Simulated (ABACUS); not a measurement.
# TaRu (Cmmm) in ABACUS: reference runs

Aim: a first look at TaRu with PBE, on the cell as given and on a disturbed one.

Program: ABACUS 3.10.1. These are calculated values, not measurements. Logs are shortened: lines on timing, memory, paths and dates and some standing lists are left out, and cuts for length are marked.

## 1. The structure

Symmetry: Cmmm, No. 65, orthorhombic system. Conventional cell: a = 3.308 Å, b = 4.683 Å, c = 4.162 Å, α = 90.00°, β = 90.00°, γ = 90.00°. Around Ta (site symmetry mmm) lie 4 Ru at 2.66 Å and 4 Ta at 2.87 Å. Ru (site symmetry mmm) is surrounded by 4 Ta at 2.66 Å and 4 Ru at 2.87 Å.

The cell comes from a database or a generator and needn't be the stable form of this composition.

## 2. Single point, PBE

Contents of INPUT:

```
INPUT_PARAMETERS
suffix              TaRu
calculation         scf
basis_type          pw
pseudo_dir          ./
symmetry            1
dft_functional      pbe
ecutwfc             84
pseudo_rcut         7
nspin               1
nbands              19
ks_solver           dav
smearing_method     fd
smearing_sigma      0.00367493
scf_thr             1e-08
scf_nmax            100
mixing_type         broyden
mixing_beta         0.7
cal_force           1
cal_stress          1
out_chg             1
out_pot             2
out_elf             1
```

Contents of STRU:

```
ATOMIC_SPECIES
Ta 180.9479 Ta.upf
Ru 101.0700 Ru.upf

LATTICE_CONSTANT
1.8897261246

LATTICE_VECTORS
1.6541220000 -2.3416130000 0.0000000000
1.6541220000 2.3416130000 0.0000000000
0.0000000000 0.0000000000 4.1624230000

ATOMIC_POSITIONS
Direct

Ta
0.0
1
0.5000000000 0.5000000000 0.5000000000 1 1 1

Ru
0.0
1
0.0000000000 0.0000000000 0.0000000000 1 1 1
```

Contents of KPT:

```
K_POINTS
0
Gamma
10 10 7 0 0 0
```

Potentials or basis: PseudoDojo NC SR 0.4.1 PBE standard, plane waves.

Started as:

```sh
$ OMP_NUM_THREADS=1 mpirun -np 4 abacus > log
```

running log:

```text
ABACUS v3.10.1

               Atomic-orbital Based Ab-initio Computation at UStc

 ------------------------------------------------------------------------------------

 READING GENERAL INFORMATION
                           global_out_dir = OUT.TaRu/
                           global_in_card = INPUT
                               pseudo_dir = ./
                              orbital_dir =
                                    DSIZE = 4
                                    GSIZE = 1

 READING UNITCELL INFORMATION
                                    ntype = 2
                  lattice constant (Bohr) = 1.88973
              lattice constant (Angstrom) = 1

 READING ATOM TYPE 1
                               atom label = Ta
                      L=0, number of zeta = 1
                      L=1, number of zeta = 1
                      L=2, number of zeta = 1
             number of atom for this type = 1

 READING ATOM TYPE 2
                               atom label = Ru
                      L=0, number of zeta = 1
                      L=1, number of zeta = 1
                      L=2, number of zeta = 1
             number of atom for this type = 1

                        TOTAL ATOM NUMBER = 2
DIRECT COORDINATES
    atom                   x                   y                   z     mag                  vx                  vy                  vz
taud_Ta1            0.5000000000        0.5000000000        0.5000000000  0.0000        0.0000000000        0.0000000000        0.0000000000
taud_Ru1            0.0000000000        0.0000000000        0.0000000000  0.0000        0.0000000000        0.0000000000        0.0000000000

                          Volume (Bohr^3) = 217.598
                             Volume (A^3) = 32.2447

 Lattice vectors: (Cartesian coordinate: in unit of a_0)
             +1.65412            -2.34161                  +0
             +1.65412            +2.34161                  +0
                   +0                  +0            +4.16242
 Reciprocal vectors: (Cartesian coordinate: in unit of 2 pi/a_0)
            +0.302275           -0.213528                  +0
            +0.302275           +0.213528                  -0
                   -0                  -0           +0.240245
 The esolver type has been set to : ksdft_pw

                PAO radial cut off (Bohr) = 7

 Read in pseudopotential file is Ta.upf
                     pseudopotential type = NC
          exchange-correlation functional = PBE
                 nonlocal core correction = 1
                        valence electrons = 13
                                     lmax = 3
                           number of zeta = 4
                     number of projectors = 8
                           L of projector = 0
                           L of projector = 0
                           L of projector = 1
                           L of projector = 1
                           L of projector = 2
                           L of projector = 2
                           L of projector = 3
                           L of projector = 3
                PAO radial cut off (Bohr) = 7

 Read in pseudopotential file is Ru.upf
                     pseudopotential type = NC
          exchange-correlation functional = PBE
                 nonlocal core correction = 1
                        valence electrons = 16
                                     lmax = 2
                           number of zeta = 4
                     number of projectors = 6
                           L of projector = 0
                           L of projector = 0
                           L of projector = 1
                           L of projector = 1
                           L of projector = 2
                           L of projector = 2
     initial pseudo atomic orbital number = 20

 SETUP THE ELECTRONS NUMBER
            electron number of element Ta = 13
      total electron number of element Ta = 13
            electron number of element Ru = 16
      total electron number of element Ru = 16
            AUTOSET number of electrons:  = 29
                           occupied bands = 15
                                   NBANDS = 19
                                   NLOCAL = 18

%%%%%%%%%%%%%%%%%%%%%%%%%%%%%%%%%%%%%%%%%%%%%%%%%%%%%%%%%%%%%%%%%%%%%%%%%%%%%%%%%%%%%%%%%%%%%%%%%%%%%%%%%%
 Warning: the number of valence electrons in pseudopotential > 5 for Ta: [Xe] 4f14 5d3 6s2
 Warning: the number of valence electrons in pseudopotential > 8 for Ru: [Kr] 4d7 5s1
 Pseudopotentials with additional electrons can yield (more) accurate outcomes, but may be less efficient.
 If you're confident that your chosen pseudopotential is appropriate, you can safely ignore this warning.
%%%%%%%%%%%%%%%%%%%%%%%%%%%%%%%%%%%%%%%%%%%%%%%%%%%%%%%%%%%%%%%%%%%%%%%%%%%%%%%%%%%%%%%%%%%%%%%%%%%%%%%%%%

 SETUP THE PLANE WAVE BASIS
 energy cutoff for charge/potential (unit:Ry) = 336
            fft grid for charge/potential = [ 32, 32, 45 ]
                        fft grid division = [ 1, 1, 1 ]
        big fft grid for charge/potential = [ 32, 32, 45 ]
[... 78 lines left out ...]
(for reciprocal lattice: )
                             BRAVAIS TYPE = 11
                     BRAVAIS LATTICE NAME = 11. Orthorhombic C (base-centered)
                                    ibrav = 11
                       right hand lattice = 1
(for k-lattice: )
                             BRAVAIS TYPE = 11
                     BRAVAIS LATTICE NAME = 11. Orthorhombic C (base-centered)
                                    ibrav = 11
                       right hand lattice = 1
                        ROTATION MATRICES = 8
                               nkstot_ibz = 124
K-POINTS REDUCTION ACCORDING TO SYMMETRY
     IBZ    DIRECT_X    DIRECT_Y    DIRECT_Z  WEIGHT  ibz2bz
       1  0.00000000  0.00000000  0.00000000  0.0014       0
       2  0.10000000  0.00000000  0.00000000  0.0057       1
       3  0.20000000  0.00000000  0.00000000  0.0057       2
       4  0.30000000  0.00000000  0.00000000  0.0057       3
       5  0.40000000  0.00000000  0.00000000  0.0057       4
       6  0.50000000  0.00000000  0.00000000  0.0029       5
[... 22 lines left out ...]
      29  0.50000000  0.40000000  0.00000000  0.0057      45
      30 -0.40000000  0.40000000  0.00000000  0.0029      46
[... 94 further k points ...]

                               nkstot now = 124
[... K-POINTS DIRECT COORDINATES: 124 rows ...]

           k-point number in this process = 124
       minimum distributed K point number = 124
[... stars of the k points ...]

[... K-POINTS CARTESIAN COORDINATES: 124 rows ...]

[... K-POINTS DIRECT COORDINATES: 124 rows ...]

 SETUP PLANE WAVES FOR WAVE FUNCTIONS
     energy cutoff for wavefunc (unit:Ry) = 84
              fft grid for wave functions = [ 32, 32, 45 ]
                    number of plane waves = 3925
                         number of sticks = 229

 PARALLEL PW FOR WAVE FUNCTIONS
     PROC   COLUMNS(POT)             PW
        1             57            981
        2             57            981
        3             58            982
        4             57            981
 --------------- sum -------------------
        4            229           3925

 SETUP NONLOCAL PSEUDOPOTENTIALS IN PLANE WAVE BASIS
 Ta non-local projectors:
 projector 1 L=0
 projector 2 L=0
 projector 3 L=1
 projector 4 L=1
 projector 5 L=2
 projector 6 L=2
 projector 7 L=3
 projector 8 L=3
 Ru non-local projectors:
 projector 1 L=0
 projector 2 L=0
 projector 3 L=1
 projector 4 L=1
 projector 5 L=2
 projector 6 L=2
      TOTAL NUMBER OF NONLOCAL PROJECTORS = 50

 Init Non-Local PseudoPotential table :
 Init Non-Local-Pseudopotential done.

                                     npwx = 722

 Make real space PAO into reciprocal space.
       max mesh points in Pseudopotential = 701
     dq(describe PAO in reciprocal space) = 0.01
                                    max q = 1104

 number of pseudo atomic orbitals for Ta is 4
WARNING: norm of atomic wavefunction # 3 of atomic type Ta is 0.99842, renormalized
WARNING: norm of atomic wavefunction # 4 of atomic type Ta is 0.994991, renormalized

 number of pseudo atomic orbitals for Ru is 4
WARNING: norm of atomic wavefunction # 3 of atomic type Ru is 0.999767, renormalized
WARNING: norm of atomic wavefunction # 4 of atomic type Ru is 0.991548, renormalized

 -------------------------------------------
 SELF-CONSISTENT
 -------------------------------------------
                                 init_chg = atomic

 PW ALGORITHM --------------- ION=   1  ELEC=   1--------------------------------

 Density error is 0.582895039781
                          Error Threshold = 0.01
----------------------------------------------------------
     Energy           Rydberg                 eV
----------------------------------------------------------
 E_KohnSham     -332.0752565396      -4518.1156537502
 E_Harris       -339.3891160138      -4617.6258169707
 E_Fermi        1.5810212623         21.5108978261
----------------------------------------------------------
[... 87 lines left out ...]
 Density error is 3.4054116837e-09
                          Error Threshold = 9.16730733909e-11
----------------------------------------------------------
     Energy           Rydberg                 eV
----------------------------------------------------------
 E_KohnSham     -332.3901167197      -4522.3995462730
 E_KS(sigma->0) -332.3893897097      -4522.3896547944
 E_Harris       -332.3897417579      -4522.3944446559
 E_band         -13.6848078558       -186.1913628747
 E_one_elec     -61.2197525325       -832.9374645914
 E_Hartree      47.9787216118        652.7839966756
 E_xc           -63.7417822738       -867.2514395989
 E_Ewald        -255.4058495052      -3474.9748558011
 E_entropy(-TS) -0.0014540200        -0.0197829571
 E_descf        0.0000000000         0.0000000000
 E_exx          0.0000000000         0.0000000000
 E_Fermi        1.5085776905         20.5252524660
----------------------------------------------------------

 charge density convergence is achieved
 final etot is -4522.3995463 eV
 EFERMI = 20.525252466 eV
The vacuum level is 17.512439989 eV

 STATE ENERGY(eV) AND OCCUPATIONS    NSPIN == 1
 1/124 kpoint (Cartesian) = 0.0000 0.0000 0.0000 (700 pws)
       1       -52.1558     0.00285714
       2       -47.4240     0.00285714
       3       -22.2636     0.00285714
       4       -22.0540     0.00285714
       5       -21.8814     0.00285714
       6       -13.9598     0.00285714
[... 104 lines left out ...]
       6       -14.3191     0.00571429
[... 11 lines left out ...]
      18        23.9697    6.89975e-33
      19        24.4704    3.08877e-37

[... levels at 118 further k points ...]

------------------------------------------------------------------------------------------
 TOTAL-FORCE (eV/Angstrom)
------------------------------------------------------------------------------------------
                       Ta1         0.0000000000         0.0000000000         0.0000000000
                       Ru1         0.0000000000         0.0000000000         0.0000000000
------------------------------------------------------------------------------------------

----------------------------------------------------------------
 TOTAL-STRESS (KBAR)
----------------------------------------------------------------
         5.0777160441         0.0000000000         0.0000000000
         0.0000000000       -24.0580001659         0.0000000000
         0.0000000000         0.0000000000         1.9489760479
----------------------------------------------------------------
 TOTAL-PRESSURE: -5.677103 KBAR

 --------------------------------------------
 !FINAL_ETOT_IS -4522.3995462729581050 eV
 --------------------------------------------
```

It took 28 s on 4 MPI ranks of Intel Xeon Platinum 8259CL at 2.50GHz (Skylake/Cascade Lake), shared host; peak memory 0.36 GiB.

What came out:

```yaml
Free_energy: -4522.3995 eV
Pressure: -0.6 GPa
Band_gap_on_the_k_mesh: none (metal or under the smearing width)
```

(Continued in part 2 of 2.)
